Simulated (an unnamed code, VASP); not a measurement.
**AlAs: VASP beside the unnamed code**

```
Al As
1.0
     0.00000    2.64846    2.64846
     2.64846    0.00000    2.64846
     2.64846    2.64846    0.00000
Al As
1 1
Direct
  0.50000 0.50000 0.50000
  0.00000 0.00000 0.00000
```

Measurements of this composition are mostly on another form, of space group No. 216.

Alike in both runs: task single point; functional PBEsol; k mesh 16 × 16 × 16; occupations gaussian, width 0.15 eV; no spin polarisation.

|  | VASP | unnamed code |
| --- | --- | --- |
| version | VASP 6.6.1 | unnamed code |
| potentials or method | VASP PAW PBE potentials, release 64 (Al, As) | scalar-relativistic, plane waves, PAW |
| plane-wave cutoff (eV) | 520 | 420 |
| valence electrons in the cell | 8 | 18 |

|  | VASP | unnamed code | unnamed code less VASP |
| --- | --- | --- | --- |
| gap on the k mesh at the Fermi level (eV) | none | none | - |
| pressure (GPa) | -2.1 | -2.4 | -0.29 |

A gap of «none» marks a metal or a gap that the smearing closes. With one functional, cell and mesh, what is left measures potentials, basis and numerics. The two sets of potentials don't hold the same shells in valence.

Caveats: the PAW data sets were made with another functional, which shifts forces and pressure a little (VASP).

Run times:

- unnamed code: 2 s of wall time on 1 thread (processor not recorded), started by `dft run input.yaml --threads 1 --pin off --max-ram 1228MiB --backend cpu --events-out ev --progress --plain --runs-dir out`.

Each time is that of a single run on a shared host, so it is rough. A run may also have computed things that aren't shown. The unnamed code was a development build.
